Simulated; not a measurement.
Sr2NbN3: field gradients at two levels of theory

Cell: a computed structure from the Materials Project (it need not be an observed phase), atoms as given.

Space group C2/c (No. 15); a = 6.0554, b = 11.2616, c = 12.6111 Å, β = 92.68°.

```
site  Wyckoff  site symmetry       x       y       z
 Sr1       8f              1  0.2714  0.8844  0.5774
 Sr2       8f              1  0.7398  0.7981  0.3581
  Nb       8f              1  0.7676  0.9986  0.1633
 N13       4e              2  0.5000  0.9955  0.2500
 N15       4e              2  0.5000  0.5903  0.2500
 N17       8f              1  0.1626  0.8376  0.3759
 N21       8f              1  0.7072  0.0934  0.0400
```

One atom of each set is listed; the run and its k-mesh use a cell of 24 atoms with edges of 6.39, 6.39, 12.61 Å.

First run. Method: Kohn–Sham DFT, PBE, plane waves and PAW, scalar-relativistic, 420 eV cutoff, Γ-centred 5×5×3 k-points, Fermi–Dirac smearing 0.02 eV.

| site | V_zz (10²¹ V/m²) | η |
| --- | --- | --- |
| Sr1 | 4.27 | 0.97 |
| Sr2 | -2.86 | 0.63 |
| Nb | -5.49 | 0.55 |
| N13 | -1.89 | 0.73 |
| N15 | -2.38 | 0.45 |
| N17 | -2.65 | 0.80 |
| N21 | -2.47 | 0.90 |

Second run. The same atoms and settings, except that the functional is r2SCAN and the cutoff is 500 eV.

**Question.** Given the first result, estimate the second.

**Answer.** 

```json
{"site": "Sr1", "V_zz": "-4.44", "η": "0.99", "change of V_zz": "–"}
{"site": "Sr2", "V_zz": "-2.99", "η": "0.56", "change of V_zz": "-0.13"}
{"site": "Nb", "V_zz": "-5.47", "η": "0.48", "change of V_zz": "+0.02"}
{"site": "N13", "V_zz": "-1.88", "η": "0.69", "change of V_zz": "+0.01"}
{"site": "N15", "V_zz": "-2.40", "η": "0.36", "change of V_zz": "-0.02"}
{"site": "N17", "V_zz": "-2.65", "η": "0.85", "change of V_zz": "0.00"}
{"site": "N21", "V_zz": "-2.40", "η": "0.98", "change of V_zz": "+0.07"}
```

The largest change of V_zz along a kept axis is on Sr2, from -2.86 to -2.99. The whole tensor moves most on Nb, by 0.47 along its most changed direction. In per cent, |V_zz| changes by +5 on Sr, 0 on Nb, -3 to +1 on N (all sites that start above 0.5, bar those whose gradient vanishes or changes sign or whose main axis turns by over 40°). On Sr1 the largest principal value lies along another axis in the second run, so the two V_zz can't be compared directly.

Without spin–orbit coupling (the program notes it for Nb and Sr) the gradients can shift by some per cent, and by up to a factor of two, as the program warns.
For the first run: The largest force is 0.3 eV/Å, so the atoms aren't at the calculated equilibrium and relaxing them would move these values.
For the second run: The largest force is 0.6 eV/Å, so the atoms aren't at the calculated equilibrium and relaxing them would move these values.

Timing: of two timed runs behind this (inputs of 24 atoms), the shorter needed 77 s of wall time and the longer 2.6 min, on one thread of Intel Xeon Platinum 8375C (Ice Lake). Launch command: `dft run input.yaml --threads 1 --pin off --max-ram 2560MiB --backend cpu --events-out ev --progress --plain --runs-dir out`. The hosts were shared, so the times are rough. The program was a development build.
